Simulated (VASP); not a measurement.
The system is BaO.

```
CELL_PARAMETERS angstrom
3.81863 0.00000 0.00000
-1.90932 3.30703 0.00000
0.00000 0.00000 6.65420
ATOMIC_POSITIONS crystal
Ba 0.66667 0.33333 0.75000
Ba 0.33333 0.66667 0.25000
O 0.00000 0.00000 0.00000
O 0.00000 0.00000 0.50000
```

The cell comes from a database or a generator and needn't be the stable form of this composition.

```yaml
Program: VASP 6.6.1
Task: single point
Functional: PBE
Potentials_or_basis: VASP PAW PBE potentials, release 64 (Ba_sv, O)
Cutoff: 520 eV
k_mesh: 8 × 8 × 4
Occupations: fermi-dirac, width 0.05 eV
Spin: no spin polarisation
```

On this cell: pressure 1.4 GPa; largest force under 0.003 eV/Å; band gap on the k mesh 2.38 eV, indirect (least direct gap 2.46 eV).

The same run follows on a disturbed copy (atoms moved at random, drawn with an rms of 0.05 Å):

```
Ba O
1.0
     3.81863    0.00000    0.00000
    -1.90932    3.30703    0.00000
     0.00000    0.00000    6.65420
Ba O
2 2
Direct
  0.66201 0.31452 0.74615
  0.32108 0.64778 0.24628
  0.01036 0.01003 0.99623
  0.00046 0.01116 0.49616
```

Q: What does the disturbed cell give?

A: The energy moves by +6.0 meV/atom; pressure 1.6 GPa; largest force 0.250 eV/Å; band gap on the k mesh 2.38 eV, indirect (least direct gap 2.46 eV).

Forces in eV/Å, atoms in the order of the input:
```
Ba  -0.062  0.217  0.011
Ba   0.037  0.247 -0.007
O   -0.019 -0.227 -0.006
O    0.044 -0.237  0.002
```

Stress tensor (GPa, compression positive):
```
 1.62  0.01 -0.08
 0.01  1.59 -0.01
-0.08 -0.01  1.53
```

Caveats: spin-orbit coupling is left out, which moves the levels of the heavy elements.

A k mesh can miss the band edges.

Time and hardware: of two timed runs behind this (PBE single point; inputs of 4 atoms), the shorter took 97 s of wall time and the longer 7.6 min, on one MPI rank of AMD EPYC 7R43 (Zen 3). Launch command: `mpirun -np 1 vasp_std > vasp.out`. The hosts were shared, so the times are rough.
